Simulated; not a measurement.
Runs of the program on LiBr. The structure is cubic, space group Fm-3m (No. 225). The conventional cell has a = 5.501 Å, b = 5.501 Å, c = 5.501 Å, α = 90.00°, β = 90.00°, γ = 90.00°. Br (site symmetry m-3m) has 6 Li at 2.75 Å as nearest neighbours. Li (site symmetry m-3m) has 6 Br at 2.75 Å as nearest neighbours.

| task | level | potentials or basis | k mesh | cutoff (eV) | basis error allowed | gap on the mesh (eV) | pressure (GPa) |
| --- | --- | --- | --- | --- | --- | --- | --- |
| single point | PBEsol | all-electron PAW datasets made for the crystal | 6 × 6 × 6 | 180 | - | 4.76 | -1.3 |
| band structure | LDA | all-electron LAPW, scalar-relativistic | 8 × 8 × 8 | 142 | 0.001 eV/atom | (a) | (b) |
| band structure | PBEsol | all-electron LAPW, scalar-relativistic | 8 × 8 × 8 | 141 | 0.001 eV/atom | 4.76 | -1.3 |
| single point | PBE0 | all-electron PAW datasets made for the crystal | 6 × 6 × 6 | 200 | - | 6.84 | -0.5 |
| single point | HSE06 | all-electron PAW datasets made for the crystal | 6 × 6 × 6 | 200 | - | 6.16 | -0.4 |

Alike in all rows: no spin polarisation; cell as given; smearing fermi-dirac 0.05 eV.

**Question.** Fill in the values left out.

**Answer.** (a) 4.64; (b) -2.8.

A k mesh can miss the band edges, and the runs leave out spin-orbit coupling on Br.

The runs don't all hold the same shells in valence.

Wall-clock times with 2 atoms in the input: PBEsol single point, 1.5 s on 2 threads; LDA band structure, 6.3 s on one thread; PBEsol band structure, 6.7 s on one thread; PBE0 single point, 22 s on one thread; HSE06 single point, 22 s on one thread. They ran on AMD EPYC 7R43 (Zen 3) or Arm Neoverse V1. Each time covers all that its run computed. The hosts were shared with other jobs. The program was a development build.
